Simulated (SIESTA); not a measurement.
Crystal: MnPt.

```
CELL_PARAMETERS angstrom
2.83000 0.00000 0.00000
0.00000 2.83000 0.00000
0.00000 0.00000 3.66000
ATOMIC_POSITIONS crystal
Pt 0.50000 0.50000 0.50000
Mn 0.00000 0.00000 0.00000
```

- Program: SIESTA 5.4.2
- Task: single point
- Functional: PBE
- Potentials or basis: PseudoDojo 0.4 standard (PBE files)
- Basis: DZP (energy shift 0.002 Ry)
- Grid cutoff: 800 Ry
- Energy shift: 0.002 Ry
- k mesh: 9 × 9 × 7
- Occupations: fermi-dirac, width 0.05 eV
- Spin: collinear spin, ferromagnetic start
- Starting moments: [0.0, 4.0] μB

On this cell: pressure 6.2 GPa; largest force under 0.003 eV/Å; net moment 4.26 μB per cell; site moments Pt +0.16; Mn +4.10 μB; band gap on the k mesh none (metal or under the smearing width).

The same run follows on a disturbed copy (atoms moved at random, drawn with an rms of 0.05 Å):

```
Pt Mn
1.0
     2.83000    0.00000    0.00000
     0.00000    2.83000    0.00000
     0.00000    0.00000    3.66000
Pt Mn
1 1
Direct
  0.51022 0.50719 0.50277
  0.00312 0.00425 0.99093
```

Q: What does the disturbed cell give?

A: The energy (extrapolated to zero smearing) moves by +4.8 meV/atom; pressure 6.4 GPa; largest force 0.401 eV/Å; net moment 4.26 μB per cell; site moments Pt +0.16; Mn +4.10 μB; band gap on the k mesh none (metal or under the smearing width).

Forces on the atoms (eV/Å):
```
Pt  -0.096 -0.040 -0.387
Mn   0.095  0.039  0.385
```

Stress tensor (GPa, compression positive):
```
8.69 0.01 0.12
0.01 8.70 0.05
0.12 0.05 1.88
```

Caveats: semicore shells carry a single zeta, which can move pressures by several GPa and volumes by a few percent; the basis of atomic orbitals isn't converged, which shifts pressures, moduli and gaps.

Cost: of two timed runs behind this (PBE single point; inputs of 2 atoms), the shorter took 1.9 min of wall time and the longer 2 min, on one thread of Arm Neoverse V1. Launch command of the longer: `siesta < MnPt.fdf > MnPt.out 2>&1`. The hosts were shared with other jobs, which can slow a run.
